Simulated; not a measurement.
Theory: DFT PBE, scalar-relativistic, plane waves, PAW. Settings: cutoff 420 eV, Γ-centred meshes no coarser than 0.19 Å⁻¹ for metals and 0.3 Å⁻¹ for insulators (2π included), Gaussian smearing.

Temperature and zero-point effects are left out. Only the structures computed here compete, so a lower one can exist. For metals, differences of a few meV/atom aren't resolved. No dispersion correction is applied, so the spacing between layers, chains or molecules is poorly fixed, and with it the volume and density (MoS2 P6_3/mmc, MoS2 R3m). No run with spin kept a moment.

7 distinct structures were compared, and only named types are asked about.

Which is lower for MoS2, the rutile or the 3R molybdenite structure, and by how much?

The 3R molybdenite structure, by 408 meV/atom. It takes 21.8 Å³/atom against 18.6.

Which is lower for MoS2, the 2H molybdenite or the rutile structure, and by how much?

The 2H molybdenite structure, by 408 meV/atom. It takes 21.7 Å³/atom against 18.6.

Run times: 23 of the runs behind this (PBE cell relaxation) needed 1.7 s to 7.3 min of wall time each (median 11 s), on 1 to 8 threads of various Arm Neoverse and Intel Xeon processors (where recorded). Some hosts were shared with other jobs. The program was a development build.
